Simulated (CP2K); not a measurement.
# CuO (Tenorite) (Cc) in CP2K: reference runs

Aim: a first look at CuO (Tenorite) with PBEsol, on the cell as given.

Everything below comes from runs of CP2K 2026.2. Logs are shortened: lines on timing, memory, paths and dates and some standing lists are left out, and cuts for length are marked.

**1. Starting point**

It takes space group Cc (No. 9, monoclinic). The conventional cell has a = 4.689 Å, b = 3.427 Å, c = 5.132 Å, α = 90.00°, β = 99.65°, γ = 90.00°. Cu (site symmetry 1) has 4 O at 1.91 to 2.02 Å as nearest neighbours. O (site symmetry 1) is surrounded by 4 Cu at 1.91 to 2.02 Å.

**2. Single point, PBEsol**

cuo_scf.inp

```
&GLOBAL
  PROJECT cuo_scf
  RUN_TYPE ENERGY_FORCE
  PRINT_LEVEL LOW
&END GLOBAL
&FORCE_EVAL
  METHOD QS
  STRESS_TENSOR ANALYTICAL
  &DFT
    BASIS_SET_FILE_NAME BASIS_MOLOPT_UZH
    POTENTIAL_FILE_NAME POTENTIAL_UZH
    &MGRID
      CUTOFF 600
      REL_CUTOFF 60
      NGRIDS 5
    &END MGRID
    &QS
      METHOD GPW
      EPS_DEFAULT 1.0E-10
    &END QS
    &KPOINTS
      SCHEME MONKHORST-PACK 10 10 5
      GAMMA_CENTERED T
      SYMMETRY T
      SYMMETRY_BACKEND SPGLIB
    &END KPOINTS
    &SCF
      SCF_GUESS ATOMIC
      EPS_SCF 1.0E-6
      MAX_SCF 100
      ADDED_MOS 20
      CHOLESKY OFF
      EPS_EIGVAL 1.0E-7
      &DIAGONALIZATION ON
        ALGORITHM STANDARD
      &END DIAGONALIZATION
      &MIXING ON
        METHOD BROYDEN_MIXING
        ALPHA 0.4
        BETA 1.5
        NBUFFER 8
      &END MIXING
      &SMEAR ON
        METHOD FERMI_DIRAC
        ELECTRONIC_TEMPERATURE [K] 580.226
      &END SMEAR
    &END SCF
    &XC
      &XC_FUNCTIONAL
        &GGA_X_PBE_SOL
        &END GGA_X_PBE_SOL
        &GGA_C_PBE_SOL
        &END GGA_C_PBE_SOL
      &END XC_FUNCTIONAL
    &END XC
    &PRINT
      &KPOINTS ON
      &END KPOINTS
      &MULLIKEN ON
      &END MULLIKEN
      &MO ON
        ENERGIES T
        OCCUPATION_NUMBERS T
        &EACH
          QS_SCF 0
        &END EACH
        ADD_LAST NUMERIC
      &END MO
      &LOWDIN ON
      &END LOWDIN
      &HIRSHFELD ON
        SHAPE_FUNCTION DENSITY
      &END HIRSHFELD
    &END PRINT
  &END DFT
  &SUBSYS
    &CELL
      A 2.9039840190 0.0000000000 0.0000000000
      B 0.8821136913 2.7667668167 0.0000000000
      C -0.6948036751 -0.5077417171 5.0594363927
      PERIODIC XYZ
    &END CELL
    &COORD
      Cu  1.0981201869 -0.2450172047 2.5297181964
      Cu  0.4475268307 1.3745297545 0.0000000000
      O   1.1582221514 1.1982456269 3.8132972092
      O   1.8408500893 0.9933865472 1.2835790128
    &END COORD
    &KIND Cu
      BASIS_SET TZVP-MOLOPT-PBE-GTH-q11
      POTENTIAL GTH-PBE-q11
    &END KIND
    &KIND O
      BASIS_SET TZVP-MOLOPT-PBE-GTH-q6
      POTENTIAL GTH-PBE-q6
    &END KIND
    &PRINT
      &ATOMIC_COORDINATES ON
      &END ATOMIC_COORDINATES
      &CELL ON
      &END CELL
    &END PRINT
  &END SUBSYS
  &PRINT
    &FORCES ON
    &END FORCES
    &STRESS_TENSOR ON
    &END STRESS_TENSOR
  &END PRINT
&END FORCE_EVAL
```

Potentials or basis: POTENTIAL_UZH Cu GTH-PBE-q11, O GTH-PBE-q6; TZVP-MOLOPT-PBE-GTH basis.

Command:

```
> OMP_NUM_THREADS=1 mpirun -n 4 cp2k.psmp -i cuo_scf.inp -o cuo_scf.out
```

cuo_scf.out:

```text

 CP2K| version string:                                       CP2K version 2026.2
 CP2K| Input file name                                               cuo_scf.inp

 GLOBAL| Force Environment number                                              1
 GLOBAL| Basis set file name                                    BASIS_MOLOPT_UZH
 GLOBAL| Potential file name                                       POTENTIAL_UZH
 GLOBAL| MM Potential file name                                     MM_POTENTIAL
 GLOBAL| Coordinate file name                                      __STD_INPUT__
 GLOBAL| Method name                                                        CP2K
 GLOBAL| Project name                                                    cuo_scf
 GLOBAL| Run type                                                   ENERGY_FORCE
 GLOBAL| FFT library                                                       FFTW3
 GLOBAL| Diagonalization library                                       ScaLAPACK
 GLOBAL| Cholesky decomposition library                                ScaLAPACK
 GLOBAL| DGEMM library                                                      BLAS
 GLOBAL| Direct generalized diagonalization requested                          F
 GLOBAL| Matrix multiplication library                                 ScaLAPACK
 GLOBAL| Global print level                                                  LOW
 GLOBAL| Total number of message passing processes                             4
 GLOBAL| Number of threads for this process                                    1
 GLOBAL| CPU model name                                                  UNKNOWN

 CELL| Volume [angstrom^3]:                                            40.650784
 CELL| Vector a [angstrom]:       2.904     0.000     0.000   |a| =     2.903984
 CELL| Vector b [angstrom]:       0.882     2.767     0.000   |b| =     2.903984
 CELL| Vector c [angstrom]:      -0.695    -0.508     5.059   |c| =     5.132100
 CELL| Angle (b,c), alpha [degree]:                                    97.780819
 CELL| Angle (a,c), beta  [degree]:                                    97.780819
 CELL| Angle (a,b), gamma [degree]:                                    72.316432
 CELL| Numerically orthorhombic:                                              NO
 CELL| Periodicity                                                           XYZ

 CELL_REF| Volume [angstrom^3]:                                        40.650784
 CELL_REF| Vector a [angstrom     2.904     0.000     0.000   |a| =     2.903984
 CELL_REF| Vector b [angstrom     0.882     2.767     0.000   |b| =     2.903984
 CELL_REF| Vector c [angstrom    -0.695    -0.508     5.059   |c| =     5.132100
 CELL_REF| Angle (b,c), alpha [degree]:                                97.780819
 CELL_REF| Angle (a,c), beta  [degree]:                                97.780819
 CELL_REF| Angle (a,b), gamma [degree]:                                72.316432
 CELL_REF| Numerically orthorhombic:                                          NO
 CELL_REF| Periodicity                                                       XYZ
[... 9 lines left out ...]
 TOTAL NUMBERS AND MAXIMUM NUMBERS

  Total number of            - Atomic kinds:                                   2
                             - Atoms:                                          4
                             - Shell sets:                                     4
                             - Shells:                                        34
                             - Primitive Cartesian functions:                 22
                             - Cartesian basis functions:                    116
                             - Spherical basis functions:                    102

  Maximum angular momentum of- Orbital basis functions:                        3
                             - Local part of the GTH pseudopotential:          2
                             - Non-local part of the GTH pseudopotential:      4

 MODULE QUICKSTEP: ATOMIC COORDINATES IN ANGSTROM

   Atom Kind Element         X             Y             Z       Z(eff)     Mass
      1    1 Cu   29      1.098120     -0.245017      2.529718  11.0000  63.5460
      2    1 Cu   29      0.447527      1.374530      0.000000  11.0000  63.5460
      3    2 O     8      1.158222      1.198246      3.813297   6.0000  15.9994
      4    2 O     8      1.840850      0.993387      1.283579   6.0000  15.9994

 SCF PARAMETERS         Density guess:                                    ATOMIC
                        --------------------------------------------------------
                        max_scf:                                             100
[... 7 lines left out ...]
                        --------------------------------------------------------
                        level_shift [a.u.]:                             0.000000
                        added MOs                                        20    0
                        --------------------------------------------------------
                        Mixing method:                            BROYDEN_MIXING
                                                charge density mixing in g-space
                        --------------------------------------------------------
[... 21 lines left out ...]
 BRILLOUIN|     2           0.00400       -0.40000       -0.40000       -0.20000
 BRILLOUIN|     3           0.00400       -0.40000       -0.40000        0.00000
 BRILLOUIN|     4           0.00400       -0.40000       -0.40000        0.20000
 BRILLOUIN|     5           0.00400       -0.40000       -0.40000        0.40000
 BRILLOUIN|     6           0.00800       -0.40000       -0.30000       -0.40000
[... 32 lines left out ...]
 BRILLOUIN|    39           0.00800       -0.40000        0.30000        0.20000
 BRILLOUIN|    40           0.00800       -0.40000        0.30000        0.40000
 [... further k-points ...]
 *******************************************************************************

 Extrapolation method: initial_guess

 Number of electrons:                                                         34
 Number of occupied orbitals:                                                 17
 Number of molecular orbitals:                                                37

 Number of orbital functions:                                                102
 Number of independent orbital functions:                                    102

 SCF WAVEFUNCTION OPTIMIZATION

  Step     Update method      Time    Convergence         Total energy    Change
  ------------------------------------------------------------------------------
     1 NoMix/Diag. 0.40E+00    6.3     1.50140604      -127.3546553144 -1.27E+02
     2 Broy./Diag. 0.40E+00    5.0     0.09747319      -124.7509276326  2.60E+00
     3 Broy./Diag. 0.40E+00    4.9     0.04645022      -126.5070216562 -1.76E+00
     4 Broy./Diag. 0.40E+00    4.9     0.00584569      -127.3018625296 -7.95E-01
     5 Broy./Diag. 0.40E+00    4.8     0.00623362      -127.2722051075  2.97E-02
     6 Broy./Diag. 0.40E+00    4.7     0.00336717      -127.2315523281  4.07E-02
     7 Broy./Diag. 0.40E+00    4.8     0.00159997      -127.2491166496 -1.76E-02
     8 Broy./Diag. 0.40E+00    4.8     0.00048134      -127.2558045685 -6.69E-03
     9 Broy./Diag. 0.40E+00    4.7     0.00007230      -127.2565124070 -7.08E-04
    10 Broy./Diag. 0.40E+00    4.7     0.00006179      -127.2566364224 -1.24E-04
    11 Broy./Diag. 0.40E+00    4.8     0.00000897      -127.2566981267 -6.17E-05
    12 Broy./Diag. 0.40E+00    4.7     0.00000824      -127.2566682022  2.99E-05
    13 Broy./Diag. 0.40E+00    4.7     0.00000136      -127.2566677099  4.92E-07
    14 Broy./Diag. 0.40E+00    4.7     0.00000060      -127.2566674348  2.75E-07

  *** SCF run converged in    14 steps ***

  Electronic density on regular grids:        -33.9999999679        0.0000000321
  Core density on regular grids:               33.9999999972       -0.0000000028
  Total charge density on r-space grids:        0.0000000294
  Total charge density g-space grids:           0.0000000294

  Overlap energy of the core charge distribution:               0.00000004019496
  Self energy of the core charge distribution:               -212.41984136823689
  Core Hamiltonian energy:                                     67.70812825913195
  Hartree energy:                                              39.46405016501933
  Exchange-correlation energy:                                -22.00831526533478
  Electronic entropic energy:                                  -0.00068926493240
  Fermi energy:                                                 0.21147993740665

  Total energy:                                              -127.25666743483804
  Total energy (extrapolated to T->0):                       -127.25632280237184

 MO| EIGENVALUES AND OCCUPATION NUMBERS FOR K POINT 1
 MO|
 MO|  Index      Eigenvalue [a.u.]        Eigenvalue [eV]             Occupation
 MO|      1              -0.476772             -12.973633               2.000000
 MO|      2              -0.474476             -12.911157               2.000000
 MO|      3              -0.043014              -1.170477               2.000000
 MO|      4              -0.038170              -1.038671               2.000000
 MO|      5              -0.003890              -0.105861               2.000000
 MO|      6               0.003324               0.090462               2.000000
[... 588 lines left out ...]
 MO|     36               1.359078              36.982396               0.000000
 MO|     37               1.409300              38.349015               0.000000
 MO| Sum:                                                              34.000000
 MO| E(Fermi):            0.211480 a.u.          5.754662 eV

 [... the levels of further k-points ...]

 !-----------------------------------------------------------------------------!
                     Mulliken Population Analysis

 #  Atom  Element  Kind  Atomic population                           Net charge
       1     Cu       1         10.206560                              0.793440
       2     Cu       1         10.206543                              0.793457
       3     O        2          6.793449                             -0.793449
       4     O        2          6.793448                             -0.793448
 # Total charge                             34.000000                 -0.000000

 !-----------------------------------------------------------------------------!

 !-----------------------------------------------------------------------------!
                           Hirshfeld Charges

  #Atom  Element  Kind  Ref Charge     Population                    Net charge
      1       Cu     1      11.000         10.824                         0.176
      2       Cu     1      11.000         10.824                         0.176
      3       O      2       6.000          6.176                        -0.176
      4       O      2       6.000          6.176                        -0.176

  Total Charge                                                            0.000
 !-----------------------------------------------------------------------------!

 LOWDIN POPULATION ANALYSIS

 #  Atom  Element  Kind  Atomic population                           Net charge
       1     Cu       1         11.952968                             -0.952968
       2     Cu       1         12.078163                             -1.078163
       3     O        2          4.988925                              1.011075
       4     O        2          4.979944                              1.020056
 # Total charge                             34.000000                 -0.000000

 ENERGY| Total FORCE_EVAL ( QS ) energy [hartree]           -127.256662350429721

 FORCES| Atomic forces [hartree/bohr]
 FORCES|   Atom     x               y               z               |f|
 FORCES|      1 -6.26305602E-03 -1.34667902E-02  5.00740529E-03   1.56733665E-02
 FORCES|      2 -1.47001179E-02 -1.84410673E-03  5.04853750E-03   1.56518985E-02
 FORCES|      3  1.36146687E-02  3.27804959E-03 -4.85771124E-03   1.48223537E-02
 FORCES|      4  7.38544454E-03  1.18230527E-02 -5.22376900E-03   1.48868105E-02
 FORCES| Sum     3.69392273E-05 -2.09794639E-04 -2.55374500E-05
 FORCES| Total atomic force                                       2.14547101E-04

 STRESS| Analytical stress tensor [bar]
 STRESS|                        x                   y                   z
 STRESS|      x        1.35583833017E+04  -8.17674997685E+03  -1.43572390425E+04
 STRESS|      y       -8.17674997685E+03   1.87709367928E+04  -1.04780856640E+04
 STRESS|      z       -1.43572390425E+04  -1.04780856640E+04   3.01603170447E+03
 STRESS| 1/3 Trace                                             1.17817839330E+04
 STRESS| Determinant                                          -7.25205790031E+12

 STRESS| Eigenvectors and eigenvalues of the analytical stress tensor [bar]
 STRESS|                        1                   2                   3
 STRESS| Eigenvalues  -1.26208979966E+04   2.32194784831E+04   2.47467713124E+04
 STRESS|      x           0.533426666563      0.603165118079     -0.592999014951
 STRESS|      y           0.389549914858      0.447114331754      0.805195403722
 STRESS|      z           0.750804139063     -0.660515415924      0.003539787167
```

Wall time 80 s (4 MPI ranks of Arm Neoverse V1, shared host).

Results:

- Free energy: -3462.8299 eV
- Pressure: 1.2 GPa
- Largest force: 0.806 eV/Å
- Band gap on the k mesh: none (metal or under the smearing width)
- Mulliken charges: Cu +0.79; O -0.79 e
- Hirshfeld charges: Cu +0.18; O -0.18 e

Forces on the atoms (eV/Å):
```
Cu  -0.322 -0.692  0.257
Cu  -0.756 -0.095  0.260
O    0.700  0.169 -0.250
O    0.380  0.608 -0.269
```

Caveat: Mulliken charges move with the basis; the potentials were made for another functional, which shifts forces and pressure; the basis of atomic orbitals isn't converged, which shifts pressures, moduli and gaps; the run has no spin polarisation; semilocal functionals often make such compounds metallic where correlation or magnetic order opens a gap, which also shifts bond lengths. With open d or f shells a metallic result of PBEsol can be an artefact of self-interaction; +U or a hybrid may open a gap.
